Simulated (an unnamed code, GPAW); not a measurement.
CsBe$_{2}$BO$_{3}$F$_{2}$: GLLB-SC, run from Python

These are simulated results from GPAW 26.7.0, not measurements. The cell began as a measured structure and was relaxed with r2SCAN in plane waves (unnamed code). All runs are without spin polarisation.

It is trigonal, R32 (No. 155); conventional cell a = 4.459 Å, c = 21.345 Å, 13.61 Å³ an atom. Around Cs lie 6 F at 2.97 Å; around Be lie 1 F at 1.53 Å and 3 O at 1.64 Å; around B lie 3 O at 1.37 Å; around O lie 1 B at 1.37 Å and 2 Be at 1.64 Å; around F lie 1 Be at 1.53 Å and 3 Cs at 2.97 Å.

GLLB-SC is a model potential. Its fundamental gap is the Kohn-Sham gap plus a derivative discontinuity, which the script evaluates at the band edges among the listed k points. Its total energy isn't variational and serves nothing here.

Input script:

```python
import json
from ase import Atoms
from gpaw import GPAW, PW, FermiDirac

atoms = Atoms(['Cs', 'Be', 'Be', 'B', 'O', 'O', 'O', 'F', 'F'],
              cell=[[3.8614773, -2.22942992, -0.00592589], [3.8614773, 2.22942992, -0.00592589], [-2.56343185, 0.0, 7.11889493]],
              scaled_positions=[[0.008113976, -0.008113976, 0.0], [0.200627108, 0.184405309, 0.577549576], [0.815594691, 0.799372892, 0.422450424], [0.508109168, 0.491890832, 0.5], [0.200204604, 0.49189231, 0.5000025], [0.50810769, 0.799795396, 0.4999975], [0.816013664, 0.183986336, 0.5], [0.743840127, 0.727611027, 0.207172671], [0.272388973, 0.256159873, 0.792827329]],
              pbc=True)
calc = GPAW(mode=PW(400), xc='GLLBSC', kpts={'size': (4, 4, 4), 'gamma': True},
            occupations=FermiDirac(0.02), maxiter=100, legacy_gpaw=True, txt='gpaw.txt')
atoms.calc = calc
res = {'energy': atoms.get_potential_energy(force_consistent=True)}
res['electrons'] = calc.get_number_of_electrons()
res['k'] = calc.get_ibz_k_points().tolist()
res['levels'] = [calc.get_eigenvalues(kpt=i).tolist() for i in range(len(res['k']))]
points = [[0.0, 0.0, 0.0], [0.0, 0.0, 0.5], [0.311514, 0.623029, 0.188482], [0.37697, 0.688485, -0.18849], [-1e-06, 0.5, -2e-06], [0.344242, 0.688485, -0.344247], [0.344242, 0.655757, -4e-06], [0.5, 0.5, -4e-06], [0.0, 0.0, 0.375]]
bands = calc.fixed_density(kpts=points, symmetry='off', nbands=round(res['electrons']) // 2 + 6, convergence={'bands': -2}, txt='bands.txt')
res['points'] = [bands.get_eigenvalues(kpt=i).tolist() for i in range(len(points))]
homo, lumo = bands.get_homo_lumo()
potential = calc.hamiltonian.xc.response.calculate_discontinuity_potential(homo, lumo)
res['discontinuity'] = bands.hamiltonian.xc.response.calculate_discontinuity(potential)
json.dump(res, open('results.json', 'w'))
print('free energy (eV):', round(res['energy'], 5))
```

Command: `python run.py`.

The log gpaw.txt, trimmed of paths, versions and times, then the last line on the terminal. An iter line gives the energy in eV and the logarithms of the changes of orbitals (plane waves alone) and density (c: converged):

```
___ ___ ___ _ _ _
 |   |   |_  | | | |

 | | | | | . | | | |

 |__ |  _|___|_____|  26.7.0
 |___|_|

Input parameters:
  kpts: {gamma: True,
         size: (4, 4, 4)}
  maxiter: 100
  mode: {ecut: 400.0,
         name: pw}
  occupations: {fixmagmom: False,
                name: fermi-dirac,
                width: 0.02}
  xc: GLLBSC

System changes: positions, numbers, cell, pbc, initial_charges, initial_magmoms

Initialize ...

species:
  Cs:
    name:    Caesium
    Z:       55.0
    valence: 9
    core:    46
    charge:  0.0  # [|e|]
    compensation charges:
      type: gauss
      rc: 0.33  # [Å]
      lmax: 2
    cutoffs:
      filter: 2.06  # [Å]
      core: 2.51  # [Å]
    projectors
    | kind |    occ | energy [eV] | rcut [Å] |

    |------|--------|-------------|----------|

    |   5s |  2.000 |     -26.300 |    1.164 |

    |   6s |  1.000 |      -2.756 |    1.164 |

    |   5p |  6.000 |     -13.212 |    1.058 |

    |    p |        |      13.999 |    1.058 |

    |    d |        |       0.000 |    1.058 |

    Using partial waves for Cs as LCAO basis

  Be:
    name:    Beryllium
    Z:       4.0
    valence: 2
    core:    2
    charge:  0.0  # [|e|]
    compensation charges:
      type: gauss
      rc: 0.25  # [Å]
      lmax: 2
    cutoffs:
      filter: 1.42  # [Å]
      core: 1.84  # [Å]
    projectors
    | kind |    occ | energy [eV] | rcut [Å] |

    |------|--------|-------------|----------|

    |   2s |  2.000 |      -8.330 |    0.794 |

    |   2p |  0.000 |      -4.422 |    0.794 |

    |    s |        |      18.882 |    0.794 |

    Using partial waves for Be as LCAO basis

  B:
    name:    Boron
    Z:       5.0
    valence: 3
    core:    2
    charge:  0.0  # [|e|]
    compensation charges:
      type: gauss
      rc: 0.20  # [Å]
      lmax: 2
    cutoffs:
      filter: 1.14  # [Å]
      core: 1.38  # [Å]
    projectors
    | kind |    occ | energy [eV] | rcut [Å] |

    |------|--------|-------------|----------|

    |   2s |  2.000 |     -10.319 |    0.635 |

    |   2p |  1.000 |      -4.115 |    0.635 |

    |    s |        |      16.892 |    0.635 |

    |    p |        |      23.096 |    0.635 |

    |    d |        |       0.000 |    0.635 |

    Using partial waves for B as LCAO basis

  O:
    name:    Oxygen
    Z:       8.0
    valence: 6
    core:    2
    charge:  0.0  # [|e|]
    compensation charges:
      type: gauss
      rc: 0.21  # [Å]
      lmax: 2
    cutoffs:
      filter: 1.17  # [Å]
      core: 0.83  # [Å]
    projectors
    | kind |    occ | energy [eV] | rcut [Å] |

    |------|--------|-------------|----------|

    |   2s |  2.000 |     -28.986 |    0.688 |

    |   2p |  4.000 |     -13.358 |    0.598 |

    |    s |        |      -1.774 |    0.688 |

    |    p |        |      13.853 |    0.598 |

    |    d |        |       0.000 |    0.619 |

    Using partial waves for O as LCAO basis

  F:
    name:    Fluorine
    Z:       9.0
    valence: 7
    core:    2
    charge:  0.0  # [|e|]
    compensation charges:
      type: gauss
      rc: 0.20  # [Å]
      lmax: 2
    cutoffs:
      filter: 1.14  # [Å]
      core: 0.74  # [Å]
    projectors
    | kind |    occ | energy [eV] | rcut [Å] |

[... 28 lines left out ...]
24 k-points in the irreducible part of the Brillouin zone
       k-points in crystal coordinates                weights
   0:     0.00000000    0.00000000    0.00000000          1/64
   1:     0.00000000    0.00000000    0.25000000          2/64
   2:     0.00000000    0.00000000    0.50000000          1/64
   3:     0.25000000   -0.25000000    0.00000000          2/64
   4:     0.25000000   -0.25000000    0.25000000          4/64
   5:     0.25000000   -0.25000000    0.50000000          2/64
   6:     0.25000000    0.00000000   -0.25000000          4/64
   7:     0.25000000    0.00000000    0.00000000          4/64
   8:     0.25000000    0.00000000    0.25000000          4/64
   9:     0.25000000    0.00000000    0.50000000          4/64
          ...
  23:     0.50000000    0.50000000    0.50000000          1/64

Wave functions: Plane wave expansion
  Cutoff energy: 400.000 eV
  Number of coefficients (min, max): 2211, 2250
  Pulay-stress correction: 0.000000 eV/Ang^3 (de/decut=0.000000)
  Using FFTW library
  ScaLapack parameters: grid=1x1, blocksize=None
  Wavefunction extrapolation:
    Improved wavefunction reuse through dual PAW basis

Occupation numbers: Fermi-Dirac:
  width: 0.0200  # eV

Eigensolver
   Davidson(niter=2)

Densities:
  Coarse grid: 21*21*35 grid
  Fine grid: 42*42*70 grid
  Total Charge: 0.000000

Density mixing:
  Method: separate
  Backend: msr1
  Linear mixing parameter: 0.05
  old densities: 10
  Width of damping distribution: 1.1
  Damping of long wavelength oscillations: 20

Hamiltonian:
  XC and Coulomb potentials evaluated on a 42*42*70 grid
  Using the GLLBSC Exchange-Correlation functional
  External potential:
    NoExternalPotential

XC parameters: GLLBSC functional being used consists of
  -----------------------------------------------------------------------
  | Weight | Module     | Description                                   |

  -----------------------------------------------------------------------
  |  1.000 | SCREENING  | GGA_X_PBE_SOL with 2 nearest neighbor stencil |

  |  1.000 | RESPONSE   | eps=0.0500 eV                                 |

  |  1.000 | XC         | GGA_C_PBE_SOL with 2 nearest neighbor stencil |

  -----------------------------------------------------------------------

Total number of cores used: 1

Number of atoms: 9
Number of atomic orbitals: 37
Number of bands in calculation: 33
Number of valence electrons: 48
Bands to converge: occupied

... initialized

Initializing position-dependent things.

Density initialized from atomic densities
Creating initial wave functions:
  33 bands from LCAO basis set
Positions:
   0 Cs     0.000000   -0.036179   -0.000000    ( 0.0000,  0.0000,  0.0000)
   1 Be     0.006285   -0.036165    4.109233    ( 0.0000,  0.0000,  0.0000)
   2 Be     5.153238   -0.036165    2.997810    ( 0.0000,  0.0000,  0.0000)
   3 B      2.579761   -0.036158    3.553522    ( 0.0000,  0.0000,  0.0000)
   4 O      1.390794    0.650297    3.555364    ( 0.0000,  0.0000,  0.0000)
   5 O      3.768729    0.650297    3.551679    ( 0.0000,  0.0000,  0.0000)
   6 O      2.579761   -1.409061    3.553522    ( 0.0000,  0.0000,  0.0000)
   7 F      5.150902   -0.036182    1.466121    ( 0.0000,  0.0000,  0.0000)
   8 F      0.008621   -0.036182    5.640922    ( 0.0000,  0.0000,  0.0000)

Unit cell:
           periodic     x           y           z      points  spacing
  1. axis:    yes    3.861477   -2.229430   -0.005926    21     0.1809
  2. axis:    yes    3.861477    2.229430   -0.005926    21     0.1809
  3. axis:    yes   -2.563432    0.000000    7.118895    35     0.2033

  Lengths:   4.458856   4.458856   7.566363
  Angles:  107.136759 107.136759  60.000052

Effective grid spacing dv^(1/3) = 0.1995

iter:   1   -61.379372
iter:   2   -60.412597   -0.96  -0.94
iter:   3   -53.405393   -0.62  -0.94
iter:   4   -52.339194   -1.99  -1.17
iter:   5   -53.064043   -1.43  -1.27
iter:   6   -51.926132   -2.08  -1.70
iter:   7   -52.024242   -3.02  -1.65
iter:   8   -52.201170   -2.94  -1.92
iter:   9   -52.179100   -3.91  -2.83
iter:  10   -52.144897   -4.59  -2.94
iter:  11   -52.159281   -5.19  -3.27
iter:  12   -52.168036c  -5.52  -3.69
iter:  13   -52.166720c  -6.12  -4.39c
iter:  14   -52.166006c  -6.52  -4.36c
iter:  15   -52.166019c  -7.04  -4.71c
iter:  16   -52.166393c  -7.43c -5.03c

Converged after 16 iterations.

Energy contributions relative to reference atoms: (reference = -224683.401219)

Kinetic:        +27.586156
Potential:      -15.967251
External:        +0.000000
XC:             -63.756830
Entropy (-ST):   -0.000000
Local:           -0.028468
SIC:             +0.000000
--------------------------
Free energy:    -52.166393
Extrapolated:   -52.166393

GLLBSC response reference energy: -1.70285 eV (from HOMO)

Showing only first 2 kpts
 Kpt  Band  Eigenvalues  Occupancy
  0    22     -1.71062    2.00000
  0    23     -1.71003    2.00000
  0    24      6.00998    0.00000
  0    25      7.81913    0.00000

  1    22     -1.70811    2.00000
  1    23     -1.70304    2.00000
  1    24      6.39028    0.00000
  1    25      7.62603    0.00000

Fermi level: 1.06647

Gap: 7.713 eV
Transition (v -> c):
  (s=0, k=1, n=23, [0.00, 0.00, 0.25]) -> (s=0, k=0, n=24, [0.00, 0.00, 0.00])
Direct/indirect transitions are different
Direct gap: 7.720 eV
Transition at: (s=0, k=0, n=23, [0.00, 0.00, 0.00])

free energy (eV): -52.16639
```

The gap in the log is over the mesh alone; results.json adds the listed points. GLLB-SC gives a gap of 10.69 eV (7.719 eV Kohn-Sham over the listed points plus 2.973 eV discontinuity). On the same cell, plane-wave PBE (unnamed code, 6×6×6 k points and the special points) gives a gap of 6.13 eV and r2SCAN a gap of 6.68 eV; on shared hosts these took about 15 and 30 core-seconds on the 9-atom cell. Spin-orbit coupling, left out in all these runs, can cut or reorder the gap by tenths of an eV, up to about 1 eV with Pb or Bi.

The runs are scalar-relativistic, without spin-orbit coupling.
